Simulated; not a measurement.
# CaMn$_{2}$P$_{2}$: what changed settings do

All trials start from this input:

```yaml
crystal:
  lattice:
    - [3.7945547274, 0.0, 0.0]
    - [-1.8972773637, 3.28618079, 0.0]
    - [0.0, 0.0, 6.781744]
  atoms:
    - { symbol: Ca, position: [0.0, 0.0, 0.0] }
    - { symbol: Mn, position: [0.33333333, 0.66666667, 0.61665], spin: 4.0 }
    - { symbol: Mn, position: [0.66666667, 0.33333333, 0.38335], spin: 4.0 }
    - { symbol: P, position: [0.66666667, 0.33333333, 0.718005] }
    - { symbol: P, position: [0.33333333, 0.66666667, 0.281995] }
basis:
  ecutwfc: 420
kpoints:
  mp_grid: { grid: [6, 6, 2] }
hamiltonian:
  xc: pbe
scf:
  occupations: { method: gaussian, width: 0.1 }
  lower_state_search: "off"
output:
  forces: true
  stress: true
  eigenvalues: true
  populations: true
magnetization:
  spin_polarized: true
```

Command:

```bash
dft run input.yaml --threads 1 --pin off --max-ram 1331MiB --backend cpu --events-out ev --progress --plain --runs-dir out
```

The run converges in 12 SCF iterations on 14 irreducible k-points: pressure -0.25 GPa, largest force 0.066 eV/Å, no gap, cell moment 3.96 μB.

The inputs are trials, many of them unsound on purpose. Their numbers show the effect of the settings and aren't properties of the material. Each trial's input is given as a difference from the reference's; energies are extrapolated to zero smearing where there is one, and pressure is positive in compression.

**Question.** Trial 1:

```diff
 crystal:
   atoms:
-    - { symbol: Mn, position: [0.33333333, 0.66666667, 0.61665], spin: 4.0 }
-    - { symbol: Mn, position: [0.66666667, 0.33333333, 0.38335], spin: 4.0 }
+    - { symbol: Mn, position: [0.3333333333, 0.6666666667, 0.61665], spin: 2.09 }
+    - { symbol: Mn, position: [0.6666666667, 0.3333333333, 0.38335], spin: 2.09 }
 kpoints:
-  mp_grid: { grid: [6, 6, 2] }
+  mp_grid: { grid: [3, 4, 1] }
 scf:
+  max_iter: 100
```

How does this run end?

**Answer.** The run converges in 13 SCF iterations on 7 irreducible k-points: energy 22.8 meV per atom below the reference, pressure 0.23 GPa, largest force 0.283 eV/Å, no gap, cell moment 4.19 μB. It warns that the mesh lowers the symmetry.

**Question.** Trial 2:

```diff
 crystal:
   atoms:
-    - { symbol: Mn, position: [0.33333333, 0.66666667, 0.61665], spin: 4.0 }
-    - { symbol: Mn, position: [0.66666667, 0.33333333, 0.38335], spin: 4.0 }
+    - { symbol: Mn, position: [0.3333333333, 0.6666666667, 0.61665], spin: 2.09 }
+    - { symbol: Mn, position: [0.6666666667, 0.3333333333, 0.38335], spin: 2.09 }
 basis:
-  ecutwfc: 420
+  ecutwfc: 490
```

How does this run end?

**Answer.** The run converges in 13 SCF iterations on 14 irreducible k-points: energy 0.57 meV per atom below the reference, pressure -0.24 GPa, largest force 0.066 eV/Å, no gap, cell moment 3.96 μB.

**Question.** Trial 3:

```diff
 crystal:
   atoms:
-    - { symbol: Mn, position: [0.33333333, 0.66666667, 0.61665], spin: 4.0 }
-    - { symbol: Mn, position: [0.66666667, 0.33333333, 0.38335], spin: 4.0 }
+    - { symbol: Mn, position: [0.3333333333, 0.6666666667, 0.61665], spin: 2.09 }
+    - { symbol: Mn, position: [0.6666666667, 0.3333333333, 0.38335], spin: 2.09 }
-basis:
-  ecutwfc: 420
+basis: {}
```

What does the program give?

**Answer.** The run converges in 13 SCF iterations on 14 irreducible k-points: the reference's energy to 0.01 meV per atom, pressure -0.25 GPa, largest force 0.066 eV/Å, no gap, cell moment 3.96 μB.

**Question.** Trial 4 (origin moved):

```diff
 crystal:
   atoms:
-    - { symbol: Ca, position: [0.0, 0.0, 0.0] }
-    - { symbol: Mn, position: [0.33333333, 0.66666667, 0.61665], spin: 4.0 }
-    - { symbol: Mn, position: [0.66666667, 0.33333333, 0.38335], spin: 4.0 }
-    - { symbol: P, position: [0.66666667, 0.33333333, 0.718005] }
-    - { symbol: P, position: [0.33333333, 0.66666667, 0.281995] }
+    - { symbol: Ca, position: [0.808, 0.41, 0.738] }
+    - { symbol: Mn, position: [1.1413333333, 1.0766666667, 1.35465], spin: 2.09 }
+    - { symbol: Mn, position: [1.4746666667, 0.7433333333, 1.12135], spin: 2.09 }
+    - { symbol: P, position: [1.4746666667, 0.7433333333, 1.456005] }
+    - { symbol: P, position: [1.1413333333, 1.0766666667, 1.019995] }
 kpoints:
-  mp_grid: { grid: [6, 6, 2] }
+  mp_grid: { grid: [7, 2, 1] }
 hamiltonian:
+  dispersion: d3bj
 scf:
-  occupations: { method: gaussian, width: 0.1 }
+  occupations: { method: tetrahedron_uncorrected }
+  max_iter: 20
```

What happens?

**Answer.** The run converges in 13 SCF iterations on 8 irreducible k-points: pressure -2.75 GPa, largest force 0.254 eV/Å, no gap, cell moment 4.26 μB. It warns that the printed bands weren't solved further after the SCF; that the mesh lowers the symmetry.

**Question.** Trial 5:

```diff
 crystal:
   atoms:
-    - { symbol: Mn, position: [0.33333333, 0.66666667, 0.61665], spin: 4.0 }
-    - { symbol: Mn, position: [0.66666667, 0.33333333, 0.38335], spin: 4.0 }
+    - { symbol: Mn, position: [0.3333333333, 0.6666666667, 0.61665], spin: 2.09 }
+    - { symbol: Mn, position: [0.6666666667, 0.3333333333, 0.38335], spin: 2.09 }
 hamiltonian:
-  xc: pbe
+  xc: lda
```

How does this run end?

**Answer.** The run converges in 15 SCF iterations on 14 irreducible k-points: pressure -8.71 GPa, largest force 0.542 eV/Å, no gap, cell moment 3.67 μB.

**Question.** Trial 6:

```diff
 crystal:
   atoms:
-    - { symbol: Mn, position: [0.33333333, 0.66666667, 0.61665], spin: 4.0 }
-    - { symbol: Mn, position: [0.66666667, 0.33333333, 0.38335], spin: 4.0 }
+    - { symbol: Mn, position: [0.3333333333, 0.6666666667, 0.61665], spin: 2.09 }
+    - { symbol: Mn, position: [0.6666666667, 0.3333333333, 0.38335], spin: 2.09 }
 basis:
-  ecutwfc: 420
+  ecutwfc: 260
 scf:
-  occupations: { method: gaussian, width: 0.1 }
+  occupations: { method: fermi_dirac, width: "0.02 Ry" }
```

How does this run end?

**Answer.** The run converges in 16 SCF iterations on 14 irreducible k-points: energy 464 meV per atom above the reference (the smearing is far too wide for the extrapolation to zero width), pressure 0.79 GPa, largest force 0.106 eV/Å, no gap, cell moment 3.54 μB. It warns that the cutoff lies under the recommended one, 420 eV for these potentials.

**Question.** Trial 7:

```diff
 crystal:
   atoms:
-    - { symbol: Mn, position: [0.33333333, 0.66666667, 0.61665], spin: 4.0 }
-    - { symbol: Mn, position: [0.66666667, 0.33333333, 0.38335], spin: 4.0 }
+    - { symbol: Mn, position: [0.3333333333, 0.6666666667, 0.61665] }
+    - { symbol: Mn, position: [0.6666666667, 0.3333333333, 0.38335] }
 kpoints:
-  mp_grid: { grid: [6, 6, 2] }
+  mp_grid: { kspacing: 0.95 }
 scf:
-  occupations: { method: gaussian, width: 0.1 }
-  lower_state_search: "off"
+  occupations: { method: methfessel_paxton, width: 0.27 }
+  max_iter: 30
+  convergence: { dr2_threshold: "1e-9 eV" }
 output:
-  populations: true
 magnetization:
+  initial_magnetization: 4.0
```

What happens?

**Answer.** The run converges in 28 SCF iterations on 3 irreducible k-points: energy 1.24 meV per atom below the reference, pressure 0.11 GPa, largest force 0.301 eV/Å, no gap, cell moment 4.05 μB. It warns that the state wasn't tested for a lower one; that the SCF threshold is loose for the stress.

**Question.** Trial 8 (strained):

```diff
 crystal:
   lattice:
-    - [3.7945547274, 0.0, 0.0]
-    - [-1.8972773637, 3.28618079, 0.0]
-    - [0.0, 0.0, 6.781744]
+    - [3.5895552819, -0.0195967544, 0.0209806206]
+    - [-1.8117489281, 3.2927978651, 0.0391866463]
+    - [0.0374972053, 0.102519132, 6.645784945]
   atoms:
-    - { symbol: Mn, position: [0.33333333, 0.66666667, 0.61665], spin: 4.0 }
-    - { symbol: Mn, position: [0.66666667, 0.33333333, 0.38335], spin: 4.0 }
+    - { symbol: Mn, position: [0.3333333333, 0.6666666667, 0.61665], spin: 2.09 }
+    - { symbol: Mn, position: [0.6666666667, 0.3333333333, 0.38335], spin: 2.09 }
 kpoints:
-  mp_grid: { grid: [6, 6, 2] }
+  mp_grid: { grid: [3, 1, 1] }
 hamiltonian:
-  xc: pbe
+  xc: lda
 scf:
-  occupations: { method: gaussian, width: 0.1 }
+  occupations: { method: fermi_dirac, width: "0.005 Ry" }
```

How does this run end?

**Answer.** The run converges in 23 SCF iterations on 2 irreducible k-points: pressure -5.22 GPa, largest force 1.020 eV/Å, no gap, cell moment 1.32 μB.

Wall times with 5 atoms in the input: PBE+D3(BJ) single point, 9.4 s; LDA single point (2 runs), 4.9 to 14 s each; PBE single point (6 runs), 8.6 to 18 s each. They ran on one thread (processor not recorded). Each time covers all that its run computed. The program was a development build.
